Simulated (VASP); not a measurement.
Wanted: the native input for a VASP 6.6.1 run.

```yaml
Task: single point
Functional: r2SCAN
Potentials_or_basis: VASP PAW PBE potentials, release 64 (Y_sv, N)
Cutoff: 520 eV
k_mesh: 10 × 10 × 10
Occupations: gaussian, width 0.05 eV
Spin: no spin polarisation
Dipole_correction: no
Further_INCAR_settings: ALGO = Normal; EDIFF = 1e-06; NBANDS = 15
```

Crystal: YN.

```
Y N
1.0
     0.00000    2.43615    2.85983
     2.43615    0.00000    2.85983
     2.43615    2.43615    0.00000
Y N
1 1
Direct
  0.00000 0.00000 0.00000
  0.75000 0.75000 0.75000
```

The cell comes from a database or a generator and needn't be the stable form of this composition.

The cell isn't the ideal one: strain -0.080 along x and y, +0.080 along z, atoms carried along.

These files were run (other wordings do the same):

POSCAR

```
YN
1.0
    0.0000000000      2.4361535600      2.8598324400
    2.4361535600      0.0000000000      2.8598324400
    2.4361535600      2.4361535600      0.0000000000
Y N
1 1
Direct
    0.0000000000      0.0000000000      0.0000000000
    0.7500000000      0.7500000000      0.7500000000
```

INCAR.step1

```
SYSTEM = YN
PREC     = Accurate       ! precision mode
ENCUT    = 520            ! plane-wave cutoff, eV
ISMEAR   = 0              ! smearing method
SIGMA    = 0.05           ! smearing width, eV
LREAL    = .False.        ! projectors in reciprocal space
LASPH    = .True.         ! aspherical terms in the spheres
NELM     = 100            ! most SCF steps
NBANDS   = 15             ! bands
GGA      = PE             ! functional
ALGO     = Normal         ! electronic algorithm
EDIFF    = 1E-4           ! SCF threshold, eV
LWAVE    = .True.         ! write WAVECAR
LCHARG   = .False.        ! write CHGCAR
```

INCAR.step2

```
SYSTEM = YN
PREC     = Accurate       ! precision mode
ENCUT    = 520            ! plane-wave cutoff, eV
EDIFF    = 1E-6           ! SCF threshold, eV
ISMEAR   = 0              ! smearing method
SIGMA    = 0.05           ! smearing width, eV
LREAL    = .False.        ! projectors in reciprocal space
LASPH    = .True.         ! aspherical terms in the spheres
NELM     = 100            ! most SCF steps
ALGO     = Normal         ! electronic algorithm
ISIF     = 2              ! what is computed and relaxed
LWAVE    = .False.        ! write WAVECAR
LCHARG   = .False.        ! write CHGCAR
METAGGA  = R2SCAN         ! meta-GGA
LMIXTAU  = .True.       
NBANDS   = 15             ! bands
ISTART   = 1
```

KPOINTS

```
Automatic mesh
0
Gamma
  10 10 10
  0 0 0
```

Potentials or basis: VASP PAW PBE potentials, release 64 (Y_sv, N).

The run is started by

```bash
$ cat potpaw_PBE.64/Y_sv/POTCAR potpaw_PBE.64/N/POTCAR > POTCAR
$ cp INCAR.step1 INCAR
$ mpirun -np 1 vasp_std > vasp.out
$ cp INCAR.step2 INCAR
$ mpirun -np 1 vasp_std > vasp.out
```

Results of the run:

```json
{"Pressure": "8.0 GPa", "Band gap on the k mesh": "2.00 eV, direct"}
```

Caveat: the PAW data sets were made with another functional, which shifts forces and pressure a little.

Run time: 88 s on 1 thread of Intel(R) Xeon(R) 6975P-C (Granite Rapids), on a shared host, peak memory 0.22 GiB.
